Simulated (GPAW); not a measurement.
# Sn (Fd-3m) in GPAW: settings compared

Aim: see how the results for Sn move with the level of theory and the settings. Levels: rSCAN, PW91+D3(BJ), PBE. Tasks: band structure, equation of state.

Everything below comes from runs of GPAW 26.7.0. Logs are shortened: lines on timing, memory, paths and dates and some standing lists are left out, and cuts for length are marked. The log counts tension as positive stress, the text compression.

**1. The structure**

It takes space group Fd-3m (No. 227, cubic). Conventional cell: a = 6.467 Å, b = 6.467 Å, c = 6.467 Å, α = 90.00°, β = 90.00°, γ = 90.00°. Around Sn (site symmetry -43m) lie 4 Sn at 2.80 Å.

This isn't the form of Sn at room conditions, which is tetragonal (white tin).

**2. Band structure, rSCAN, spin-orbit coupling, no magnetisation**

Contents of run.py:

```python
import numpy as np
import spglib
from ase import Atoms
from ase.dft.bandgap import bandgap
from ase.io import read, write
from ase.units import GPa
from gpaw import GPAW, PW
from gpaw.spinorbit import soc_eigenstates

atoms = read('Sn.cif')
cell, positions, numbers = spglib.find_primitive(
    (atoms.cell[:], atoms.get_scaled_positions(), atoms.numbers), symprec=1e-4)
atoms = Atoms(numbers, cell=cell, scaled_positions=positions, pbc=True)

calc = GPAW(mode=PW(600),
            xc='MGGA_X_RSCAN+MGGA_C_RSCAN',
            kpts={'size': (6, 6, 6), 'gamma': True},
            occupations={'name': 'fermi-dirac', 'width': 0.05},
            nbands=24,
            convergence={'density': 1e-05, 'energy': 1e-05},
            maxiter=150,
            txt='gpaw.txt')
atoms.calc = calc
energy = atoms.get_potential_energy()
forces = atoms.get_forces()
stress = atoms.get_stress()
calc.write('gs.gpw')
write('result.traj', atoms)
print(f'Energy: {energy:.6f} eV')
print('Forces (eV/A):')
print(forces.round(4))
print('Stress (GPa):', (stress / GPa).round(3))
print('Fermi level:', round(calc.get_fermi_level(), 4), 'eV')
print(f'Gap: {bandgap(calc)[0]:.4f} eV, direct: {bandgap(calc, direct=True)[0]:.4f} eV')

path = atoms.cell.bandpath('GXWKGLUWLK,UX', npoints=80, eps=1e-4)
bs_calc = calc.fixed_density(kpts=path, symmetry='off', nbands=38,
                             convergence={'bands': 'CBM+6.0', 'eigenstates': 1e-6}, txt='bands.txt')
bs = bs_calc.band_structure()
bs.write('bs.json')
print(f'Gap on the path: {bandgap(bs_calc)[0]:.4f} eV')

soc = soc_eigenstates(bs_calc, theta=90, phi=45, ignore_xc_potential=True)
np.savetxt('soc_bands.dat', soc.eigenvalues(), fmt='%.4f')
mesh = soc_eigenstates('gs.gpw', theta=90, phi=45, ignore_xc_potential=True)
np.savetxt('soc_mesh.dat', mesh.eigenvalues(), fmt='%.4f')
print('Fermi level with spin-orbit coupling:', round(mesh.fermi_level, 4), 'eV')
```

Contents of Sn.cif:

```cif
data_Sn
_cell_length_a 6.46668560
_cell_length_b 6.46668560
_cell_length_c 6.46668560
_cell_angle_alpha 90.00000000
_cell_angle_beta 90.00000000
_cell_angle_gamma 90.00000000
_space_group_name_H-M_alt 'Fd-3m'
_space_group_name_Hall 'F 4d 2 3 -1d'
_space_group_IT_number 227
loop_
_space_group_symop_operation_xyz
'x,y,z'
'-y+1/4,x+1/4,z+1/4'
'-x,-y+1/2,z+1/2'
'y+3/4,-x+1/4,z+3/4'
'x,-y,-z'
'-y+1/4,-x+3/4,-z+3/4'
'-x,y+1/2,-z+1/2'
'y+3/4,x+3/4,-z+1/4'
'z,x,y'
'z+1/4,-y+1/4,x+1/4'
'z+1/2,-x,-y+1/2'
'z+3/4,y+3/4,-x+1/4'
'-z,x,-y'
'-z+3/4,-y+1/4,-x+3/4'
'-z+1/2,-x,y+1/2'
'-z+1/4,y+3/4,x+3/4'
'y,z,x'
'x+1/4,z+1/4,-y+1/4'
'-y+1/2,z+1/2,-x'
'-x+1/4,z+3/4,y+3/4'
'-y,-z,x'
'-x+3/4,-z+3/4,-y+1/4'
'y+1/2,-z+1/2,-x'
'x+3/4,-z+1/4,y+3/4'
'-x+1/4,-y+1/4,-z+1/4'
'y,-x,-z'
'x+1/4,y+3/4,-z+3/4'
'-y+1/2,x,-z+1/2'
'-x+1/4,y+1/4,z+1/4'
'y,x+1/2,z+1/2'
'x+1/4,-y+3/4,z+3/4'
'-y+1/2,-x+1/2,z'
'-z+1/4,-x+1/4,-y+1/4'
'-z,y,-x'
'-z+3/4,x+1/4,y+3/4'
'-z+1/2,-y+1/2,x'
'z+1/4,-x+1/4,y+1/4'
'z+1/2,y,x+1/2'
'z+3/4,x+1/4,-y+3/4'
'z,-y+1/2,-x+1/2'
'-y+1/4,-z+1/4,-x+1/4'
[... 89 lines left out ...]
'-z+1/4,x+1/4,y+1/4'
'-z,-y+1/2,x+1/2'
'z+3/4,-x+1/4,y+3/4'
'z,y,x'
'z+1/4,x+1/4,-y+1/4'
'z+1/2,-y+1/2,-x'
'-y+3/4,-z+1/4,-x+3/4'
'-x+1/2,-z,y+1/2'
'y+1/4,-z+3/4,x+3/4'
'x+1/2,-z+1/2,-y'
'y+3/4,z+1/4,-x+3/4'
'x,z+1/2,y+1/2'
'-y+1/4,z+3/4,x+3/4'
'-x,z,-y'
'x+1/2,y+1/2,z'
'-y+3/4,x+3/4,z+1/4'
'-x+1/2,-y,z+1/2'
'y+1/4,-x+3/4,z+3/4'
'x+1/2,-y+1/2,-z'
'-y+3/4,-x+1/4,-z+3/4'
'-x+1/2,y,-z+1/2'
'y+1/4,x+1/4,-z+1/4'
'z+1/2,x+1/2,y'
'z+3/4,-y+3/4,x+1/4'
'z,-x+1/2,-y+1/2'
'z+1/4,y+1/4,-x+1/4'
'-z+1/2,x+1/2,-y'
'-z+1/4,-y+3/4,-x+3/4'
'-z,-x+1/2,y+1/2'
'-z+3/4,y+1/4,x+3/4'
'y+1/2,z+1/2,x'
'x+3/4,z+3/4,-y+1/4'
'-y,z,-x'
'-x+3/4,z+1/4,y+3/4'
'-y+1/2,-z+1/2,x'
'-x+1/4,-z+1/4,-y+1/4'
'y,-z,-x'
'x+1/4,-z+3/4,y+3/4'
'-x+3/4,-y+3/4,-z+1/4'
'y+1/2,-x+1/2,-z'
'x+3/4,y+1/4,-z+3/4'
'-y,x+1/2,-z+1/2'
'-x+3/4,y+3/4,z+1/4'
'y+1/2,x,z+1/2'
'x+3/4,-y+1/4,z+3/4'
'-y,-x,z'
'-z+3/4,-x+3/4,-y+1/4'
'-z+1/2,y+1/2,-x'
'-z+1/4,x+3/4,y+3/4'
'-z,-y,x'
'z+3/4,-x+3/4,y+1/4'
'z,y+1/2,x+1/2'
'z+1/4,x+3/4,-y+3/4'
'z+1/2,-y,-x+1/2'
'-y+3/4,-z+3/4,-x+1/4'
'-x+1/2,-z+1/2,y'
'y+1/4,-z+1/4,x+1/4'
'x+1/2,-z,-y+1/2'
'y+3/4,z+3/4,-x+1/4'
'x,z,y'
'-y+1/4,z+1/4,x+1/4'
'-x,z+1/2,-y+1/2'
loop_
_atom_site_label
_atom_site_type_symbol
_atom_site_symmetry_multiplicity
_atom_site_Wyckoff_symbol
_atom_site_fract_x
_atom_site_fract_y
_atom_site_fract_z
_atom_site_occupancy
Sn1 Sn 8 a 0.2500000000 0.2500000000 0.2500000000 1
```

Potentials or basis: GPAW PAW data sets (gpaw-data 1.2.1), pw.

Run with:

```
OMP_NUM_THREADS=1 python run.py
```

gpaw.txt:

```text
__  _  _
 | _ |_)|_||  |
 |__||  | ||/\| - 26.7.0

Input parameters:
  mode=PW(ecut=600.0),
  convergence={'density': 1e-05, 'energy': 1e-05},
  kpts=MonkhorstPack(size=(6, 6, 6), gamma=True),
  maxiter=150,
  nbands=24,
  occupations=Occupations(name='fermi-dirac', width=0.05),
  xc=XC(name='MGGA_X_RSCAN+MGGA_C_RSCAN')

Diagonalizing LCAO Hamiltonian
Converting LCAO to pw mode

            Sn

       Sn

Atoms  # Å, Bohr magnetons
|   | symbol |        x |        y |        z |    initial magnetic moments |
|---|--------|----------|----------|----------|-----------------------------|
| 0 |     Sn | 1.616671 | 1.616671 | 1.616671 | ( 0.0000,  0.0000,  0.0000) |
| 1 |     Sn | 0.000000 | 0.000000 | 0.000000 | ( 0.0000,  0.0000,  0.0000) |

Unit cell  # Å
| periodic |        x |        y |        z |  lengths |    angles |
|----------|----------|----------|----------|----------|-----------|
|      yes | 0.000000 | 3.233343 | 3.233343 | 4.572637 | 60.000000 |
|      yes | 3.233343 | 0.000000 | 3.233343 | 4.572637 | 60.000000 |
|      yes | 3.233343 | 3.233343 | 0.000000 | 4.572637 | 60.000000 |

Number of symmetries: 24
Symmetry operations  # r_c * U_cc + t_c -> r_c
|    | kind |            matrix            |
|----|------|------------------------------|
|  0 |  E   |  1, 0, 0,  0, 1, 0,  0, 0, 1 |
|  1 |  σ   |  1, 0, 0,  0, 0, 1,  0, 1, 0 |
|  2 |  σ   |  1, 0,-1,  0, 1,-1,  0, 0,-1 |
|  3 |  C3  |  1, 0,-1,  0, 0,-1,  0, 1,-1 |
|  4 |  C3  |  1,-1, 0,  0,-1, 1,  0,-1, 0 |
|  5 |  σ   |  1,-1, 0,  0,-1, 0,  0,-1, 1 |
|  6 |  σ   |  0, 1, 0,  1, 0, 0,  0, 0, 1 |
|  7 |  C3  |  0, 1, 0,  0, 0, 1,  1, 0, 0 |
|  8 |  C2  |  0, 1,-1,  1, 0,-1,  0, 0,-1 |
|  9 |  S4  |  0, 1,-1,  0, 0,-1,  1, 0,-1 |
| 10 |  C3  |  0, 0, 1,  1, 0, 0,  0, 1, 0 |
| 11 |  σ   |  0, 0, 1,  0, 1, 0,  1, 0, 0 |
| 12 |  S4  |  0, 0,-1,  1, 0,-1,  0, 1,-1 |
| 13 |  C3  |  0, 0,-1,  0, 1,-1,  1, 0,-1 |
| 14 |  S4  |  0,-1, 1,  1,-1, 0,  0,-1, 0 |
| 15 |  C2  |  0,-1, 1,  0,-1, 0,  1,-1, 0 |
| 16 |  C3  |  0,-1, 0,  1,-1, 0,  0,-1, 1 |
| 17 |  S4  |  0,-1, 0,  0,-1, 1,  1,-1, 0 |
| 18 |  S4  | -1, 1, 0, -1, 0, 1, -1, 0, 0 |
| 19 |  C3  | -1, 1, 0, -1, 0, 0, -1, 0, 1 |
| 20 |  C3  | -1, 0, 1, -1, 1, 0, -1, 0, 0 |
| 21 |  S4  | -1, 0, 1, -1, 0, 0, -1, 1, 0 |
| 22 |  σ   | -1, 0, 0, -1, 1, 0, -1, 0, 1 |
| 23 |  C2  | -1, 0, 0, -1, 0, 1, -1, 1, 0 |

BZ-sampling:
  Number of BZ points: 216
  Number of IBZ points: 16

  Monkhorst-Pack size: [6, 6, 6]
  Monkhorst-Pack shift: [0.08333333333333333, 0.08333333333333333, 0.08333333333333333]

K-points  # in reciprocal-cell coordinates
|     |                                coordinates |     weight |
|-----|--------------------------------------------|------------|
|   0 | (  0.00000000,   0.00000000,   0.00000000) | 0.00462963 |
|   1 | (  0.16666667,   0.16666667,   0.00000000) | 0.02777778 |
|   2 | (  0.16666667,   0.16666667,   0.16666667) | 0.03703704 |
|   3 | (  0.33333333,   0.16666667,   0.16666667) | 0.05555556 |
|   4 | (  0.33333333,   0.33333333,  -0.33333333) | 0.05555556 |
|   5 | (  0.33333333,   0.33333333,   0.00000000) | 0.02777778 |
|   6 | (  0.33333333,   0.33333333,   0.16666667) | 0.11111111 |
|   7 | (  0.33333333,   0.33333333,   0.33333333) | 0.03703704 |
|   8 | (  0.50000000,   0.33333333,  -0.33333333) | 0.11111111 |
|   9 | (  0.50000000,   0.33333333,  -0.16666667) | 0.05555556 |
| ... |                                            |            |
|  15 | (  0.50000000,   0.50000000,   0.50000000) | 0.01851852 |

Plane wave coefficients: 2285
Cutoff: 600.0 eV

Spin-components: 1 (collinear spins)
Bands:           24
Projectors:      12
Spin-degeneracy: 2
Datatype:        complex128

Parallelization:
  kpt:    1
  domain: 1
  band:   1

Density:
  Valence electrons: 28.0
  Components: 1
  Grid points: [27 27 27]
  Charge: 0.0  # |e|

Potential:
  Grid points: [27 27 27]

species:
  Sn:
    name:    Tin
    Z:       50.0
    valence: 14
    core:    36
    charge:  0.0  # [|e|]
    compensation charges:
      type: gauss
      rc: 0.38  # [Å]
      lmax: 2
    cutoffs:
      filter: 2.23  # [Å]
      core: 2.35  # [Å]
    projectors
    | kind |    occ | energy [eV] | rcut [Å] |
    |------|--------|-------------|----------|
    |   5s |  2.000 |     -10.538 |    1.201 |
    |   5p |  2.000 |      -3.696 |    1.270 |
    |   4d | 10.000 |     -25.845 |    1.185 |
    |    s |        |      16.674 |    1.201 |
    |    p |        |      23.515 |    1.270 |
    |    d |        |       1.367 |    1.185 |

    Using partial waves for Sn as LCAO basis

Reference energy: -336021.386614  # eV

eigensolver:
  PPCG
  Converge bands: occupied
  niter=2

density mixing:
  MSR1-Mixer
  Pratt-step length: 0.05
  Maximum mixing coefficient: 0.75
  Old densities: 10
  SVD Regularization: 0.005
  Good broyden scale: 1.0
  Trust region scale: 1.0
  Backstep threshold: 4.0
  History deletion threshold: 6.0
  Fourier metric: weight=20.0, sigma=0.015

occupation numbers:
  Fermi-Dirac:
    width: 0.0500  # eV

poisson solver:
  ecut: 4800.0  # eV

xc functional:
  name: MGGA_X_RSCAN+MGGA_C_RSCAN with 2 nearest neighbor stencil

convergence criteria:
- Maximum integral of absolute [dens]ity change: 1e-05 electrons / valence electron
- Maximum [total energy] change in last 3 cyles: 1e-05 eV / valence electron
- Maximum integral of absolute [eigenst]ate change: 4e-08 eV^2 / valence electron
maximum number of iterations: 150

SCF iterations
|iter     | |      energy | eigst |  dens |
|---------|-|-------------|-------|-------|
|iter:   1| |  -80.182529 | +0.10 |       |
|iter:   2| |  -75.367875 | -0.94 | -1.44 |
|iter:   3| |  -75.459314 | -2.32 | -1.47 |
|iter:   4| |  -75.476790 | -2.77 | -1.66 |
|iter:   5| |  -75.468797 | -3.07 | -1.97 |
|iter:   6| |  -75.464494 | -4.17 | -2.31 |
|iter:   7| |  -75.464060 | -4.75 | -2.46 |
|iter:   8| |  -75.464233 | -4.49 | -2.61 |
|iter:   9| |  -75.464380 | -5.12 | -3.04 |
|iter:  10| |  -75.464397c| -5.94 | -3.48 |
|iter:  11| |  -75.464397c| -7.42c| -4.28 |
|iter:  12| |  -75.464397c| -8.33c| -5.33c|

Converged in 12 steps
Energy contributions relative to reference atoms: (reference = -336021.386614)

Energy contributions:
  Kinetic:          24.894616
  Coulomb:         -22.692082
  Zero:             -0.125890
  External:          0.000000
  Xc:              -77.540368
  Entropy:          -0.001348
  Spinorbit:         0.000000
  ----------------------------
  Free energy:     -75.465071
  Extrapolated:    -75.464397

dipole moment: (-25.673130, -25.673130, -25.673130)  # |e|*Ang

Fermi level: 4.990
Eigenvalues  # (at kpt = [0.000, 0.000, 0.000])
| band index |      eig [eV] | occ [0-2] |
|------------|---------------|-----------|
|          0 |       -17.505 |     2.000 |
|        ... |               |           |
|          7 |       -17.105 |     2.000 |
|          8 |       -17.087 |     2.000 |
|          9 |       -17.087 |     2.000 |
|         10 |        -6.218 |     2.000 |
|         11 |         4.702 |     1.994 |
|         12 |         4.970 |     1.200 |
|         13 |         4.970 |     1.200 |
|         14 |         4.970 |     1.200 |
|         15 |         7.197 |     0.000 |
|         16 |         7.197 |     0.000 |
|         17 |         7.197 |     0.000 |
|         18 |        10.384 |     0.000 |
|         19 |        13.262 |     0.000 |
|         20 |        13.262 |     0.000 |
|         21 |        13.802 |     0.000 |
|         22 |        13.802 |     0.000 |
|         23 |        13.803 |     0.000 |

No gap
No difference between direct/indirect transitions

Forces  # eV/Ang
|        x |        y |        z |
|----------|----------|----------|
|  0.00000 | -0.00000 | -0.00000 |  # Sn   0
| -0.00000 |  0.00000 |  0.00000 |  # Sn   1

Stress tensor  # eV/Ang^3
|         x |         y |         z |
|-----------|-----------|-----------|
| -0.013629 |  0.000000 |  0.000000 |
|  0.000000 | -0.013629 | -0.000000 |
|  0.000000 | -0.000000 | -0.013629 |

# Writing to gs.gpw (mode='')
```

Wall time 5.2 min (1 thread of Arm Neoverse V1, shared host); peak memory 0.46 GiB.

Results:

```
Free energy             : -75.4651 eV
Pressure                : 2.2 GPa
Band gap along the path : none (metal or under the smearing width)
```

Levels at the corners of the path, in eV from the Fermi level:
| point | band 24 | band 25 | band 26 | band 27 | band 28 | band 29 | band 30 | band 31 | band 32 | band 33 |
| --- | --- | --- | --- | --- | --- | --- | --- | --- | --- | --- |
| Γ | -0.58 | -0.36 | -0.36 | 0.14 | 0.14 | 0.14 | 0.14 | 1.78 | 1.78 | 2.29 |
| X | -7.98 | -2.83 | -2.83 | -2.83 | -2.83 | 0.81 | 0.81 | 0.81 | 0.81 | 8.09 |
| W | -7.88 | -3.51 | -3.51 | -3.32 | -3.32 | 3.41 | 3.41 | 3.74 | 3.74 | 4.13 |
| K | -7.46 | -3.77 | -3.77 | -2.44 | -2.44 | 1.11 | 1.11 | 3.48 | 3.48 | 6.01 |
| Γ | -0.58 | -0.36 | -0.36 | 0.14 | 0.14 | 0.14 | 0.14 | 1.78 | 1.78 | 2.29 |
| L | -6.73 | -1.63 | -1.63 | -1.16 | -1.16 | 0.07 | 0.07 | 3.16 | 3.16 | 3.38 |
| U | -7.46 | -3.77 | -3.77 | -2.44 | -2.44 | 1.11 | 1.11 | 3.48 | 3.48 | 6.01 |
| W | -7.88 | -3.51 | -3.51 | -3.32 | -3.32 | 3.41 | 3.41 | 3.74 | 3.74 | 4.13 |
| L | -6.73 | -1.63 | -1.63 | -1.16 | -1.16 | 0.07 | 0.07 | 3.16 | 3.16 | 3.38 |
| K | -7.46 | -3.77 | -3.77 | -2.44 | -2.44 | 1.11 | 1.11 | 3.48 | 3.48 | 6.01 |
| U | -7.46 | -3.77 | -3.77 | -2.44 | -2.44 | 1.11 | 1.11 | 3.48 | 3.48 | 6.01 |
| X | -7.98 | -2.83 | -2.83 | -2.83 | -2.83 | 0.81 | 0.81 | 0.81 | 0.81 | 8.09 |

Caveat: spin-orbit coupling was added after a scalar SCF, so levels and gaps hold it while energy, forces, pressure and moments don't; this program's spin-orbit splittings come out too wide for heavy elements; the PAW data sets were made with another functional, which shifts forces and pressure a little.

**3. Equation of state, PW91+D3(BJ)**

Contents of run.py:

```python
from ase.calculators.mixing import SumCalculator
from ase.eos import EquationOfState
from ase.io import Trajectory, read
from ase.units import GPa
from dftd3.ase import DFTD3
from gpaw import GPAW, PW, setup_paths

setup_paths.insert(0, '.')

atoms = read('POSCAR')

traj = Trajectory('eos.traj', 'w')
volumes, energies = [], []
for x in [0.94, 0.96, 0.98, 1.0, 1.02, 1.04, 1.06]:
    a = atoms.copy()
    a.set_cell(atoms.cell * x**(1 / 3), scale_atoms=True)
    calc = GPAW(mode=PW(600),
                xc='GGA_X_PW91+GGA_C_PW91',
                kpts={'size': (6, 6, 6), 'gamma': True},
                occupations={'name': 'fermi-dirac', 'width': 0.05},
                nbands=24,
                convergence={'density': 1e-05, 'energy': 1e-05},
                maxiter=150,
                txt=f'eos-{x:.2f}.txt')
    a.calc = SumCalculator([calc, DFTD3(method='pw91', damping='d3bj')])
    energies.append(a.get_potential_energy())
    volumes.append(a.get_volume())
    p = -a.get_stress()[:3].mean() / GPa
    calc.write(f'eos-{x:.2f}.gpw')
    traj.write(a)
    print(f'{x:.2f} {volumes[-1]:10.4f} A^3 {energies[-1]:14.6f} eV {p:9.3f} GPa', flush=True)

v0, e0, B = EquationOfState(volumes, energies, eos='birchmurnaghan').fit()
print(f'V0 = {v0:.4f} A^3, E0 = {e0:.6f} eV, B0 = {B / GPa:.2f} GPa')
```

Contents of POSCAR:

```
Sn
1.0
    0.0000000000      3.2333428000      3.2333428000
    3.2333428000      0.0000000000      3.2333428000
    3.2333428000      3.2333428000      0.0000000000
Sn
2
Direct
    0.7500000000      0.7500000000      0.7500000000
    0.5000000000      0.5000000000      0.5000000000
```

Potentials or basis: PAW data sets generated in the run's folder for this functional, pw.

Run with:

```
gpaw-setup -f GGA_X_PW91+GGA_C_PW91 Sn
OMP_NUM_THREADS=1 python run.py
```

It took 2.2 min on 1 thread of Arm Neoverse V1, shared host; peak memory 0.31 GiB.

The run converged. Its results:

```yaml
Equilibrium_volume: "35.77 Å³/atom (rough: see the caveat)"
Bulk_modulus: 39 GPa (rough)
```

Energy against volume, from the lowest point:
```
volume (Å³/atom)  energy (meV/atom)
          31.775              67.64
          32.451              44.79
          33.127              27.28
          33.803              14.51
          34.479               5.99
          35.155               1.30
          35.831               0.00
```

Caveat: the minimum lies near or beyond the end of the volumes run.

**4. Band structure, PBE**

Contents of run.py:

```python
from ase import Atoms
from ase.dft.bandgap import bandgap
from ase.io import write
from gpaw import GPAW

atoms = Atoms(['Sn', 'Sn'],
              cell=[[0.0, 3.2333428, 3.2333428],
                    [3.2333428, 0.0, 3.2333428],
                    [3.2333428, 3.2333428, 0.0]],
              scaled_positions=[[0.75, 0.75, 0.75],
                                [0.5, 0.5, 0.5]],
              pbc=True)

calc = GPAW(mode='lcao',
            h=0.16,
            basis='dz(dzp)',
            xc='PBE',
            kpts={'size': (6, 6, 6), 'gamma': True},
            occupations={'name': 'fermi-dirac', 'width': 0.05},
            convergence={'density': 1e-05, 'energy': 1e-05},
            maxiter=150,
            txt='gpaw.txt')
atoms.calc = calc
energy = atoms.get_potential_energy()
forces = atoms.get_forces()
calc.write('gs.gpw')
write('result.traj', atoms)
print(f'Energy: {energy:.6f} eV')
print('Forces (eV/A):')
print(forces.round(4))
print('Fermi level:', round(calc.get_fermi_level(), 4), 'eV')
print(f'Gap: {bandgap(calc)[0]:.4f} eV, direct: {bandgap(calc, direct=True)[0]:.4f} eV')

path = atoms.cell.bandpath('GXWKGLUWLK,UX', npoints=60, eps=1e-4)
bs_calc = calc.fixed_density(kpts=path, symmetry='off', txt='bands.txt')
bs = bs_calc.band_structure()
bs.write('bs.json')
print(f'Gap on the path: {bandgap(bs_calc)[0]:.4f} eV')
```

Potentials or basis: GPAW PAW data sets (gpaw-data 1.2.1), lcao:dz(dzp).

Run with:

```
OMP_NUM_THREADS=1 python run.py
```

Run time: 20 s. Hardware: 1 thread of Arm Neoverse V1, shared host; peak memory 0.2 GiB.

The run converged, but some of its settings lie outside the range that counts as converged, so its numbers aren't taken as properties of the crystal.

Results:

```yaml
Free_energy: -6.6488 eV
Band_gap_along_the_path: none (metal or under the smearing width)
```

Caveat: the real-space grid adds noise to forces; spin-orbit coupling is left out, which moves the levels of the heavy elements; the basis of atomic orbitals isn't converged, which shifts pressures, moduli and gaps.
